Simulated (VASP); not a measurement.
## TaN: single point with LDA+U

Crystal: TaN.

```xyz
4
Lattice="3.0480 0.0000 0.0000 -1.5240 2.6396 0.0000 0.0000 0.0000 4.9180" Properties=species:S:1:pos:R:3 pbc="T T T"
Ta    0.0000    0.0000    0.0000
Ta    0.0000    0.0000    2.4590
N     0.0000    1.7598    1.2295
N     1.5240    0.8799    3.6885
```

```json
{
  "Program": "VASP 6.6.1",
  "Task": "single point",
  "Functional": "LDA",
  "Potentials or basis": "VASP PAW LDA potentials, release 64 (Ta_pv, N)",
  "Cutoff": "520 eV",
  "k mesh": "7 × 7 × 4",
  "Occupations": "gaussian, width 0.05 eV",
  "Spin": "collinear spin, typed start",
  "Starting moments": "[2.0, 2.0, 0.0, 0.0] μB",
  "Hubbard terms": "Ta d U = 1.0 eV",
  "Dipole correction": "no",
  "Further INCAR settings": "ALGO = Normal; EDIFF = 1e-06; NBANDS = 28"
}
```

- Pressure: 47.0 GPa
- Band gap on the k mesh: none (metal or under the smearing width)
- Net moment: 0.00 μB per cell
- Valence electrons inside the program's atomic spheres: Ta 9.35; N 3.79

Stress tensor (GPa, compression positive):
```
 18.54   0.00   0.00
  0.00  18.54   0.00
  0.00   0.00 103.81
```

Levels at points of the mesh, in eV from the Fermi level:
Spin up:
```tsv
k point	band 13	band 14	band 15	band 16	band 17	band 18	band 19	band 20
(0.00, 0.00, 0.00)	-3.65	-3.65	-3.63	-1.86	-1.86	-0.61	-0.61	2.91
(0.00, 0.00, 0.50)	-6.38	-6.38	-0.01	-0.01	0.02	0.02	0.02	0.02
```
Spin down:
```tsv
k point	band 14	band 15	band 16	band 17	band 18	band 19
(0.00, 0.00, 0.00)	-3.65	-3.63	-1.86	-1.86	-0.61	-0.61
(0.00, 0.00, 0.50)	-6.38	-0.01	-0.01	0.02	0.02	0.02
```

Eigenvalues of the final occupation matrices:
```csv
site,spin,trace,eigenvalues
site 1 d,1,1.39,0.23 0.23 0.27 0.27 0.38
site 1 d,2,1.39,0.23 0.23 0.27 0.27 0.38
site 2 d,1,1.39,0.23 0.23 0.27 0.27 0.38
site 2 d,2,1.39,0.23 0.23 0.27 0.27 0.38
```

Run time: 20 s on 1 thread of Intel(R) Xeon(R) 6975P-C (Granite Rapids) (shared host), peak memory 0.17 GiB.

Caveat: the pressure on the cell as given is tens of GPa. Spin-orbit coupling is left out, which matters for the levels of Ta.
